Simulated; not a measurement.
Sensitivity of the gradients in Na2CO3 to the input

Cell: a structure deposited in the COD, ions relaxed with PBE at fixed cell.

Space group C2/m (No. 12); a = 8.9050, b = 5.2370, c = 6.0450 Å, β = 101.32°.

| site | Wyckoff | site symmetry | x | y | z |
| --- | --- | --- | --- | --- | --- |
| Na1 | 2a | 2/m | 0.0000 | 0.0000 | 0.0000 |
| Na2 | 2c | 2/m | 0.0000 | 0.0000 | 0.5000 |
| Na3 | 4i | m | 0.6702 | 0.0000 | 0.7456 |
| C | 4i | m | 0.6650 | 0.0000 | 0.2494 |
| O7 | 8j | 1 | 0.6018 | 0.7865 | 0.2886 |
| O11 | 4i | m | 0.7909 | 0.0000 | 0.1724 |

One atom of each set is listed; the run and its k-mesh use a cell of 12 atoms with edges of 5.17, 5.17, 6.04 Å.

Reference run. Computed with an electronic-structure code: DFT, PBE, plane waves and PAW, scalar-relativistic, 420 eV cutoff, Γ-centred 5×5×4 k-points, Fermi–Dirac smearing 0.02 eV.

Q: The input is changed as follows: `scf.occupations.method`: fermi_dirac → cold; `scf.occupations.width`: 0.02 → 0.15; `hamiltonian.xc`: pbe → r2scan. What happens to V_zz (10²¹ V/m²) and η?

A: 

```tsv
site	V_zz reference	η reference	V_zz changed	η changed
Na1	-0.43	0.12	-0.45	0.04
Na2	0.89	0.09	0.91	0.07
Na3	0.92	0.16	0.95	0.18
C	2.65	0.00	3.14	0.00
O7	-11.72	0.99	-12.13	0.99
O11	-12.14	0.95	-12.52	0.96
```

The largest change of V_zz is on C, from 2.65 to 3.14. In per cent, |V_zz| changes by +2 to +3 on Na, +18 on C, +3 to +4 on O (all sites that start above 0.5). The cutoff that the program takes moves with it, from 420 to 500 eV. At these positions, which the reference run relaxed to, the changed run has forces up to 0.5 eV/Å, so its atoms aren't at their own equilibrium.

On the reference run: The database entry as given showed forces above 3 eV/Å or a pressure above 30 GPa, though relaxing it moves no atom far.

Run times: of two timed runs behind this (inputs of 12 atoms), the shorter took 33 s of wall time and the longer 66 s, on one thread of Arm Neoverse V2. Launch command: `dft run input.yaml --threads 1 --pin off --max-ram 2560MiB --backend cpu --events-out ev --progress --plain --runs-dir out`. The hosts were shared, and the program was a development build.
